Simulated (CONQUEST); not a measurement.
Crystal: MnAu.

```
Au Mn
1.0
     3.18872    0.00000    0.00000
     0.00000    3.18872    0.00000
     0.00000    0.00000    3.30986
Au Mn
1 1
Direct
  0.00000 0.00000 0.00000
  0.50000 0.50000 0.50000
```

The cell comes from a database or a generator and needn't be the stable form of this composition.

| Quantity | Value |
| --- | --- |
| Program | CONQUEST 1.3 |
| Task | single point |
| Functional | PBE |
| Potentials or basis | PseudoDojo NC PBE, DZP, grid cutoff 150 Ha |
| k mesh | 7 × 7 × 7 |
| Occupations | fermi-dirac, width 0.05 eV |
| Spin | collinear spin, ferromagnetic start |
| Starting moments | [0.0, 4.0] μB |

On this cell: pressure 0.7 GPa; largest force under 0.003 eV/Å; net moment 4.32 μB per cell; site moments Au -0.11; Mn +4.42 μB; band gap on the k mesh none (metal or under the smearing width).

The same run follows on a disturbed copy (atoms moved at random, drawn with an rms of 0.05 Å):

```
Au Mn
1.0
     3.18872    0.00000    0.00000
     0.00000    3.18872    0.00000
     0.00000    0.00000    3.30986
Au Mn
1 1
Cartesian
  3.1682 3.1300 3.2767
  1.5994 1.5909 1.6436
```

Task: What changes?

Result: The energy (extrapolated to zero smearing) moves by +4.6 meV/atom; pressure 0.9 GPa; largest force 0.290 eV/Å; net moment 4.32 μB per cell; site moments Au -0.10; Mn +4.42 μB; band gap on the k mesh none (metal or under the smearing width).

Forces on the atoms (eV/Å):
```
Au   0.112  0.241  0.108
Mn  -0.115 -0.243 -0.108
```

Stress tensor (GPa, compression positive):
```
 1.86  0.10  0.07
 0.10  1.76  0.09
 0.07  0.09 -0.98
```

Caveats: moments can come out somewhat high in this basis; the basis of atomic orbitals isn't converged, which shifts pressures, moduli and gaps.

Time and hardware: of two timed runs behind this (PBE single point), the shorter took 99 s of wall time and the longer 1.7 min, on one thread of Intel Xeon 6975P-C (Granite Rapids). Launch command: `Conquest`. The hosts were shared with other jobs, which can slow a run.
